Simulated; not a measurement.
Which way does MgSe + CdTe ⇌ MgTe + CdSe run?

Plane-wave DFT with scalar-relativistic PAW potentials, cutoff 420 eV, Γ-centred meshes chosen by cell and gap, Gaussian smearing with energies taken to zero width. Every cell was relaxed (cell and atoms) in a run of its own, within the symmetry of its start. Functional: PBEsol.

Total energies hold large constants for each element; a whole number of eV per atom of each element is taken off below, which cancels in a balanced reaction.

| compound | lowest structure computed | structures tried | V (Å³/atom) | gap on mesh (eV) | E (eV per formula unit, common shift removed) |
| --- | --- | --- | --- | --- | --- |
| MgSe | Fm-3m | 4 | 20.24 | 1.77 | -2.7838 |
| CdTe | F-43m | 3 | 34.19 | 0.65 | -0.3440 |
| MgTe | P6_3/mmc | 4 | 25.79 | 0.83 | -1.2477 |
| CdSe | F-43m | 2 | 28.13 | 0.48 | -1.4099 |

Task: Work out the reaction energy at 0 K.

Result: ΔE = E(MgTe) + E(CdSe) − E(MgSe) − E(CdTe) = 0.470 eV, or 45 kJ per mole of reaction (118 meV/atom). The left side is lower: Mg takes Se and Cd takes Te. Pauling's electronegativities (Mg 1.31, Cd 1.69; Se 2.55, Te 2.1) would pair Mg with Se, the most ionic bond; the result follows that. All four are computed as solids; where they are solids at ordinary conditions entropy changes little. A lower structure that wasn't tried would shift the value, and mixed crystals may lie lower than either side. This functional puts MgTe lowest in P6_3/mmc, which isn't its usual phase at room temperature. This functional puts CdSe lowest in F-43m, which isn't its usual phase at room temperature.

Spin-orbit coupling is left out, which matters for the bands of heavy elements.

Timing: 4 timed runs behind this (PBEsol cell relaxation; inputs of 2 to 4 atoms) took 2.6 to 18 s of wall time each, on 1 to 4 threads of various AMD EPYC, Arm Neoverse and Intel Xeon processors. Launch command of the longest: `dft run input.yaml --threads 1 --pin off --max-ram 2560MiB --backend cpu --events-out ev --progress --plain --runs-dir out`. The hosts were shared, so the times are rough. The program was a development build.
